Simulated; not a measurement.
## NaVCdO₄: a ladder of calculations

Cell of run 1: a Materials Project structure (computed, not necessarily an observed phase).

Space group Cmcm (No. 63); a = 6.2166, b = 9.5151, c = 6.8748 Å.

```
site  Wyckoff  site symmetry       x       y       z
  Na       4b          2/m..  0.5000  0.0000  0.5000
   V       4c            m2m  0.5000  0.6398  0.2500
  Cd       4c            m2m  0.5000  0.3246  0.2500
  O7       8g            ..m  0.7760  0.9707  0.7500
  O9       8f            m..  0.5000  0.2513  0.9557
```

One atom of each set is listed; the run and its k-mesh use a cell of 14 atoms with edges of 5.68, 5.68, 6.87 Å.

All runs are DFT with the program (plane waves and PAW, scalar-relativistic unless spin–orbit coupling is named, Γ-centred meshes, Fermi–Dirac smearing where given) in this cell.

Run 1: PBE, gradients read without the response of the cores, atoms as given; 420 eV, 4×4×3 k-points, smearing 0.02 eV.
Run 2: r2SCAN, gradients read without the response of the cores, atoms as given; 500 eV, 4×4×3 k-points, smearing 0.02 eV.
Run 3: PBE with spin–orbit coupling, gradients read without the response of the cores, atoms as given; 420 eV, 4×4×3 k-points, smearing 0.02 eV.

```tsv
run	Cd V_zz (η)	O7 V_zz (η)	O9 V_zz (η)
1	-12.95 (0.68)	-2.57 (0.54)	5.15 (0.57)
2	?	?	?
3	-12.88 (0.68)	-2.58 (0.54)	5.16 (0.57)
```

V_zz in 10²¹ V/m²; 3 of the 5 sets of like atoms are followed.

(1) Estimate the row of run 2.

Answers

(1) Cd: -14.69 (0.66); O7: -2.63 (0.28); O9: 4.91 (0.62). It lies nearest to run 1, from whose tensors on these sites it differs by 1.74 at most (largest principal value of the difference, on Cd). Taken one at a time, the functional (r2SCAN with its higher cutoff) moves the tensors on these sites by up to 1.74 (largest principal value of the change, on Cd), spin–orbit coupling by 0.07 (Cd).

In runs 1, 2, 3 the atoms aren't at the calculated equilibrium (largest force 0.75, 1.1, 0.75 eV/Å). The cell isn't the equilibrium one in run 2 (calculated pressure -7 GPa), and the entry's cell may itself be off.

Timing: 3 timed runs behind this (inputs of 14 atoms) took 8.9 to 91 s of wall time each, on one thread of AMD EPYC 9R14 (Zen 4). Launch command: `dft run input.yaml --threads 1 --pin off --max-ram 3072MiB --backend cpu --events-out ev --progress --plain --runs-dir out`. The hosts were shared, and the program was a development build.
